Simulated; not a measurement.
CH3NH2 on a (100) slab of TaN (P-6m2 (No. 187)), 6 planes, outer planes Ta (top) and N (bottom), 1 a cell of 33.7 Å², relaxed and still whole (its atoms last):

```yaml
crystal:
  lattice:
    - [5.76159, 0.00000, 0.00000]
    - [0.00000, 5.85703, 0.00000]
    - [0.00000, 0.00000, 26.13222]
  atoms:
    - { symbol: N, position: [0.00000, 0.75000, 0.30614] }
    - { symbol: N, position: [0.00000, 0.25000, 0.30614] }
    - { symbol: N, position: [0.50000, 0.75000, 0.30614] }
    - { symbol: N, position: [0.50000, 0.25000, 0.30614] }
    - { symbol: Ta, position: [0.25000, 0.00000, 0.33849] }
    - { symbol: Ta, position: [0.25000, 0.50000, 0.33849] }
    - { symbol: Ta, position: [0.75000, 0.00000, 0.33849] }
    - { symbol: Ta, position: [0.75000, 0.50000, 0.33849] }
    - { symbol: N, position: [0.00000, 0.50000, 0.40319] }
    - { symbol: N, position: [0.00000, 0.00000, 0.40319] }
    - { symbol: N, position: [0.50000, 0.50000, 0.40319] }
    - { symbol: N, position: [0.50000, 0.00000, 0.40319] }
    - { symbol: Ta, position: [0.24999, 0.75050, 0.43598] }
    - { symbol: Ta, position: [0.24979, 0.25064, 0.43722] }
    - { symbol: Ta, position: [0.75007, 0.74945, 0.43632] }
    - { symbol: Ta, position: [0.75002, 0.24929, 0.43720] }
    - { symbol: N, position: [0.00245, 0.25056, 0.50354] }
    - { symbol: N, position: [0.00224, 0.74887, 0.50042] }
    - { symbol: N, position: [0.49749, 0.24994, 0.50350] }
    - { symbol: N, position: [0.49747, 0.74984, 0.50030] }
    - { symbol: Ta, position: [0.25125, 0.51218, 0.53683] }
    - { symbol: Ta, position: [0.24955, 0.99665, 0.53176] }
    - { symbol: Ta, position: [0.74922, 0.50024, 0.53109] }
    - { symbol: Ta, position: [0.75008, 0.99231, 0.53619] }
    - { symbol: C, position: [0.38738, 0.33427, 0.65432] }
    - { symbol: N, position: [0.20859, 0.30661, 0.61380] }
    - { symbol: H, position: [0.44121, 0.51376, 0.65533] }
    - { symbol: H, position: [0.53880, 0.23073, 0.64372] }
    - { symbol: H, position: [0.31901, 0.28056, 0.69174] }
    - { symbol: H, position: [0.06151, 0.40061, 0.62240] }
    - { symbol: H, position: [0.14023, 0.13934, 0.61430] }
```

These are results of DFT PBE+D3(BJ), scalar-relativistic, plane waves, PAW, not measurements. Settings: cutoff 420 eV, Γ-centred mesh 3×3×1 on the computed 31-atom cell, Gaussian smearing of 0.10 eV; no spin polarisation. A dipole correction removes the field between periodic images along c.

It binds with 1.43 eV a molecule against the clean slab and the free molecule (no zero-point or thermal terms); its shortest contact is N–Ta 2.36 Å. Take first-order desorption with no barrier to adsorption, no reaction on the face and an assumed prefactor of 10^13 s⁻¹.

Question: How long does a molecule stay at 473 K?

Answer: τ = ν⁻¹·exp(E/k_BT) with k_BT = 0.0408 eV: E/k_BT = 35.1, so τ ≈ 2×10^2 s. It outlasts a purge of seconds.

Question: Where does its peak lie in a desorption experiment heated at 2 K/s?

Answer: The peak obeys E/(k_B·T_p²) = (ν/β)·exp(−E/k_BT_p). Solving gives T_p ≈ 518 K (E/k_BT_p = 32.0). An error of 0.1 eV in E moves it by about 36 K, and larger molecules have larger prefactors, which lowers it.

Question: Is this physisorption or chemisorption?

Answer: The tightest contact, N–Ta 2.36 Å, is 0.98 times the sum of covalent radii, and deformation and lateral interaction add up to +0.15 eV. This is chemisorption.

The molecule may also break up before it leaves, which wasn't tried.

The reference crystal is a form of TaN, which isn't its usual structure.

Wall times, where recorded: PBE+D3(BJ) cell relaxation (2 atoms), 9.6 s; PBE+D3(BJ) single point (3 runs, 7 to 31 atoms), 1.9 to 16 s each; PBE+D3(BJ) relaxation (4 runs, 7 to 31 atoms), 23 s to 11 min each. They ran on 4 threads of various Intel Xeon processors. Launch command of the longest: `dft run input.yaml --threads 4 --pin off --max-ram 10240MiB --backend cpu --events-out ev --progress --plain --runs-dir out`. This isn't a like-for-like benchmark. The hosts were shared, so the times are rough. The program was a development build.
